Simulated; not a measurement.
# TlGaTe2: one candidate structure, part 3 of 3

Where does TlGaTe2 go from the start given, structure reported for this formula (I4/mcm, No. 140)?

DFT PBE, scalar-relativistic, plane waves, PAW. The steps go on from the part before.

### Step 4. Variant: ecutrho_ratio 6, preconditioner resta

Contents of input.yaml:

```yaml
crystal:
  lattice:
    - [-4.3229253762, 4.3229253762, 3.4643962121]
    - [4.3229253762, -4.3229253762, 3.4643962121]
    - [4.3229253762, 4.3229253762, -3.4643962121]
  atoms:
    - { symbol: Tl, position: [0.75, 0.75, 0.0] }
    - { symbol: Tl, position: [0.25, 0.25, 0.0] }
    - { symbol: Ga, position: [0.25, 0.75, 0.5] }
    - { symbol: Ga, position: [0.75, 0.25, 0.5] }
    - { symbol: Te, position: [0.1677430935, 0.6677430935, 0.835486187] }
    - { symbol: Te, position: [0.6677430935, 0.8322569065, 0.5] }
    - { symbol: Te, position: [0.8322569065, 0.3322569065, 0.164513813] }
    - { symbol: Te, position: [0.3322569065, 0.1677430935, 0.5] }
basis:
  ecutwfc: 420
  ecutrho_ratio: 6
kpoints:
  mp_grid: { grid: [8, 8, 8] }
hamiltonian:
  xc: pbe
scf:
  occupations: { method: gaussian, width: 0.02 }
  mixing: { preconditioner: resta }
output:
  forces: true
  eigenvalues: true
  stress: true
```

On the command line:

```sh
$ dft run input.yaml --threads 1 --pin off --max-ram 2560MiB --backend cpu --events-out ev --progress --plain --runs-dir out
```

Output, cut to the lines that bear on the results:

```text
Warning: RAYON_NUM_THREADS=1 ignored (pool sized by the plan → 1); use --threads N
[...]
Pseudopotentials: kind: paw
Pseudopotential: Tl, paw, valence charge 13, recommended cutoff 420 eV (normal), Tl.paw
Pseudopotential: Ga, paw, valence charge 13, recommended cutoff 420 eV (normal), Ga.paw
Pseudopotential: Te, paw, valence charge 16, recommended cutoff 420 eV (normal), Te.paw
Functional definition: PBE
[...]
Crystal: 8 atoms, lattice volume = 258.966 Å³
[...]
  atom   5  Te     0.00096334     0.00096334     0.00000000
  atom   6  Te    -0.00096334     0.00096334     0.00000000
  atom   7  Te    -0.00096334    -0.00096334     0.00000000
  atom   8  Te     0.00096334    -0.00096334     0.00000000
[...]
--- Stress (GPa, compression-positive) ---
        0.005762       0.000000       0.000000
        0.000000       0.005762      -0.000000
        0.000000      -0.000000       0.003260
  P = ⅓ Tr σ = 0.0049 GPa (0.049 kbar)
--- Band table (eV; the first three rows and the last of 59) ---
[...]
```

It took 55 s on 1 thread of Arm Neoverse V2, shared host; peak memory 1 GiB.

| run | ending | energy change | pressure (GPa) | gap (eV) | force (eV/Å) | cycles | time |
| --- | --- | --- | --- | --- | --- | --- | --- |
| step 3 | converged | 0 | 0.0 | 0.54 | 0.00 | - | 5.1 min |
| variant | converged | 0.0 meV/atom | 0.0 | 0.54 | 0.00 | 6 | 55 s |

Changing the numerical grids and mixing hardly moves the energy: 0.0 meV/atom.

### Step 5. Second relaxation

Contents of input.yaml:

```yaml
crystal:
  lattice:
    - [-4.3229253762, 4.3229253762, 3.4643962121]
    - [4.3229253762, -4.3229253762, 3.4643962121]
    - [4.3229253762, 4.3229253762, -3.4643962121]
  atoms:
    - { symbol: Tl, position: [0.75, 0.75, 0.0] }
    - { symbol: Tl, position: [0.25, 0.25, 0.0] }
    - { symbol: Ga, position: [0.25, 0.75, 0.5] }
    - { symbol: Ga, position: [0.75, 0.25, 0.5] }
    - { symbol: Te, position: [0.1677430935, 0.6677430935, 0.835486187] }
    - { symbol: Te, position: [0.6677430935, 0.8322569065, 0.5] }
    - { symbol: Te, position: [0.8322569065, 0.3322569065, 0.164513813] }
    - { symbol: Te, position: [0.3322569065, 0.1677430935, 0.5] }
basis:
  ecutwfc: 420
kpoints:
  mp_grid: { grid: [8, 8, 8] }
hamiltonian:
  xc: pbe
scf:
  occupations: { method: gaussian, width: 0.02 }
output:
  forces: true
  stress: true
  eigenvalues: true
relax:
  adjacent_minimum: "off"
  f_tol: 0.01
  max_steps: 80
  cell: { stress_tol: 0.05 }
```

On the command line:

```sh
$ dft run input.yaml --threads 1 --pin off --max-ram 2560MiB --backend cpu --events-out ev --progress --plain --runs-dir out
```

Output, cut to the lines that bear on the results:

```text
Warning: RAYON_NUM_THREADS=1 ignored (pool sized by the plan → 1); use --threads N
[...]
[... 5 set-up lines as earlier in the session ...]
[...]
Crystal: 8 atoms, lattice volume = 258.966 Å³
[...]
  atoms:
    - { symbol: Tl, position: [0.75, 0.75, 0.0] }
    - { symbol: Tl, position: [0.25, 0.25, 0.0] }
    - { symbol: Ga, position: [0.25000000000000006, 0.75, 0.5] }
    - { symbol: Ga, position: [0.75, 0.25000000000000006, 0.5] }
    - { symbol: Te, position: [0.16774309349999997, 0.6677430935000002, 0.8354861870000001] }
    - { symbol: Te, position: [0.6677430935, 0.8322569064999998, 0.5] }
    - { symbol: Te, position: [0.8322569065000001, 0.33225690650000006, 0.16451381300000004] }
    - { symbol: Te, position: [0.33225690650000006, 0.16774309350000002, 0.5000000000000001] }
```

Run time: 2.6 min. Hardware: 1 thread of Arm Neoverse V2, shared host; peak memory 1 GiB.

Relaxation path:

```
step  energy from step 1 (eV/cell)  largest force component (eV/Å)  pressure (GPa)  volume (Å³)
   1                        0.0000                          0.0010            0.00       258.97
   2                        0.0000                          0.0010            0.00       258.97
```

Step 1 is the start. Step 2 repeats the geometry before it on a plane-wave basis chosen anew for that cell, so its energy need not be comparable with the rows above.

Lengths and angles in the start's conventional setting:

|  | before | after | change |
| --- | --- | --- | --- |
| a (Å) | 8.646 | 8.646 | 0.0 % |
| b (Å) | 8.646 | 8.646 | 0.0 % |
| c (Å) | 6.929 | 6.929 | 0.0 % |
| volume (Å³/atom) | 32.37 | 32.37 | 0.0 % |
| shortest distance (Å) | 2.685 | 2.685 | 0.0 % |
| space group (0.01 Å) | I4/mcm | I4/mcm | same |

Forces and stress were held to the start's 16 operations: a distortion of lower symmetry was not tested.

### Step 6. Changed: occupations.method cold, occupations.width 0.001

Edit input.yaml of step 5 so:

```diff
@@ -21,11 +21,6 @@
 scf:
-  occupations: { method: gaussian, width: 0.02 }
+  occupations: { method: cold, width: 0.001 }
 output:
   forces: true
+  eigenvalues: true
   stress: true
-  eigenvalues: true
-relax:
-  adjacent_minimum: "off"
-  f_tol: 0.01
-  max_steps: 80
-  cell: { stress_tol: 0.05 }
```

On the command line:

```sh
$ dft run input.yaml --threads 1 --pin off --max-ram 2560MiB --backend cpu --events-out ev --progress --plain --runs-dir out
```

Output, cut to the lines that bear on the results:

```text
Warning: RAYON_NUM_THREADS=1 ignored (pool sized by the plan → 1); use --threads N
[...]
[... 5 set-up lines as earlier in the session ...]
[...]
Crystal: 8 atoms, lattice volume = 258.966 Å³
[...]
  atom   5  Te     0.00096828     0.00096828     0.00000000
  atom   6  Te    -0.00096828     0.00096828    -0.00000000
  atom   7  Te    -0.00096828    -0.00096828     0.00000000
  atom   8  Te     0.00096828    -0.00096828     0.00000000
[...]
--- Stress (GPa, compression-positive) ---
        0.005773       0.000000       0.000000
        0.000000       0.005773      -0.000000
       -0.000000      -0.000000       0.003285
  P = ⅓ Tr σ = 0.0049 GPa (0.049 kbar)
--- Band table (eV; the first three rows and the last of 59) ---
[...]
```

Wall time 71 s (1 thread of Arm Neoverse V2, shared host); peak memory 0.97 GiB.

| run | ending | energy change | pressure (GPa) | gap (eV) | force (eV/Å) | cycles | time |
| --- | --- | --- | --- | --- | --- | --- | --- |
| step 5 | converged | 0 | 0.0 | 0.54 | 0.00 | - | 2.6 min |
| variant | converged | 0.0 meV/atom (σ→0) | 0.0 | 0.54 | 0.00 | 7 | 71 s |

The changed input (smearing) leaves the energy the same to the digits printed.

### Step 7. Results

The summary covers parts 1 to 3. Changes of volume or cell count from the first structure of part 1.

Formation energies count from the elements, computed with the same settings in runs not shown here.

```
                          quantity                                                                      value
               cell (conventional)  a = 8.646 Å, b = 8.646 Å, c = 6.929 Å, α = 90.00°, β = 90.00°, γ = 90.00°
                       space group                                                           I4/mcm (No. 140)
                            volume                                                              32.37 Å³/atom
                   gap on the mesh                                                                    0.54 eV
formation energy from the elements                                                             -0.369 eV/atom
```

What this shows: The space group stayed I4/mcm, and from the first guess the volume went from 30.48 to 32.37 Å³/atom. With -0.37 eV/atom it lies under the elements, which doesn't yet make it stable against other compounds of them. These runs have no spin-orbit coupling; with Te, Tl it would split and shift bands.

The gaps are Kohn-Sham values of a semilocal functional, not quasiparticle or optical gaps. Such gaps usually fall short of the measured ones; spin-orbit coupling, left out here, narrows gaps with Te, Tl, so the two errors partly cancel.
